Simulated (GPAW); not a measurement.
The system is In2Au.

```xyz
3
Lattice="0.0000 3.2510 3.2510 3.2510 0.0000 3.2510 3.2510 3.2510 0.0000" Properties=species:S:1:pos:R:3 pbc="T T T"
Au    0.0000    0.0000    0.0000
In    4.8765    4.8765    4.8765
In    1.6255    1.6255    1.6255
```

* Program: GPAW 26.7.0
* Task: relaxation of cell and atoms
* Functional: PBEsol
* Dispersion: D3(BJ)
* Potentials or basis: PAW data sets generated in the run's folder for this functional
* Cutoff: 600 eV
* Basis: pw
* k mesh: 7 × 7 × 7
* Occupations: fermi-dirac, width 0.05 eV
* Spin: no spin polarisation

At the start: pressure -1.9 GPa; volume 22.91 Å³/atom.

Question: How do energy, volume and symmetry change on relaxing?

Answer: Over 4 steps the energy falls by 3.9 meV/atom and the volume is 22.31 Å³/atom (-2.6 %); space group Fm-3m (No. 225, to 0.05 Å).

The path:
| step | energy change (eV) | largest force (eV/Å) | pressure (GPa) | volume (Å³) |
| --- | --- | --- | --- | --- |
| 1 | 0.0000 | 0.0000 | -1.93 | 68.72 |
| 2 | -0.0031 | 0.0000 | -1.67 | 68.45 |
| 3 | -0.0118 | 0.0000 | 0.17 | 66.79 |
| 4 | -0.0118 | 0.0000 | -0.01 | 66.94 |

Final structure:
```
Au In
1.0
     0.00000    3.22265    3.22265
     3.22265    0.00000    3.22265
     3.22265    3.22265    0.00000
Au In
1 2
Direct
  0.00000 0.00000 0.00000
  0.75000 0.75000 0.75000
  0.25000 0.25000 0.25000
```

Caveat: with these Cu and Au data sets, volumes or pressures lay over 1.5 % or 2 GPa off other programs in two to four cells of ten; the real-space grid changes only in steps as the cell moves; pairwise dispersion overbinds metals, which lowers pressure and volume.

Time and hardware: the PBEsol+D3(BJ) cell relaxation behind this (3 atoms in its input) took 2.2 min (wall time) on one thread of Arm Neoverse V1. The host was shared with other jobs.
